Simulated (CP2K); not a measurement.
## Be3N2: single point with LDA

Be3N2:

```
N Be
1.0
     2.81778    0.00000    0.00000
    -1.40889    2.44027    0.00000
     0.00000    0.00000    4.66702
N Be
2 3
Cartesian
  1.4089 0.8134 1.1805
  0.0000 1.6268 3.4865
  0.0000 1.6268 1.6352
  1.4089 0.8134 3.0319
  0.0000 0.0000 0.0000
```

The cell comes from a database or a generator and needn't be the stable form of this composition.

```
Program                             : CP2K 2026.2
Task                                : single point
Functional                          : LDA
Potentials or basis                 : GTH_POTENTIALS N GTH-PADE-q5, Be GTH-PADE-q4; TZVP-MOLOPT-PBE-GTH basis
Density cutoff                      : 11565 eV
k mesh                              : 11 × 11 × 6
Occupations                         : gaussian, width 0.05 eV
Spin                                : no spin polarisation
SCF solver                          : diagonalisation with k points
Quickstep method                    : GPW
EPS_DEFAULT                         : 1.0E-10
EPS_SCF                             : 1.0E-6
MAX_SCF                             : 100
SCF_GUESS                           : ATOMIC
k points reduced by the point group : yes
Mesh centred on Gamma               : yes
CHOLESKY                            : OFF
EPS_EIGVAL                          : 1.0E-7
MIXING METHOD                       : BROYDEN_MIXING
MIXING ALPHA                        : 0.4
NBUFFER                             : 8
NGRIDS                              : 4
Basis sets                          : N TZVP-MOLOPT-PBE-GTH-q5, Be TZVP-MOLOPT-PBE-GTH-q4
Potentials                          : N GTH-PADE-q5 of GTH_POTENTIALS, Be GTH-PADE-q4 of GTH_POTENTIALS
ADDED_MOS                           : [16]
REL_CUTOFF (Ry)                     : 60 Ry
MIXING BETA (1/bohr)                : 1.5 1/bohr
CUTOFF of the grids                 : 850 Ry
```

```yaml
Pressure: -6.3 GPa
Largest_force: 0.040 eV/Å
Band_gap_on_the_k_mesh: 4.87 eV, indirect (least direct gap 6.39 eV)
Mulliken_charges: N -1.66; Be +1.16, +0.99 e
```

Forces in eV/Å, atoms in the order of the input:
```
N    0.000  0.000 -0.040
N    0.000  0.000  0.040
Be   0.000  0.000  0.040
Be   0.000  0.000 -0.040
Be   0.000  0.000  0.000
```

Stress tensor (GPa, compression positive):
```
-6.06  0.00  0.00
 0.00 -6.06  0.00
 0.00  0.00 -6.72
```

Levels at points of the mesh, in eV from the valence-band top:
```
           k point  band 8  band 9  band 10  band 11  band 12  band 13  band 14  band 15
(0.00, 0.00, 0.00)   -1.46   -0.36    -0.36    -0.05     6.42     7.29     8.61     8.61
(0.00, 0.00, 0.50)   -1.25   -1.25    -0.55    -0.55     6.73     8.12     8.12     8.89
```

Run time: 54 s on 1 thread of Arm Neoverse V2, on a shared host, peak memory 0.36 GiB.

Caveat: Mulliken charges move with the basis; an odd mesh through Γ misses points on the zone boundary, where band edges often lie; the basis of atomic orbitals isn't converged, which shifts pressures, moduli and gaps. Expect the measured gap to be larger: semilocal functionals such as LDA lack the derivative discontinuity.
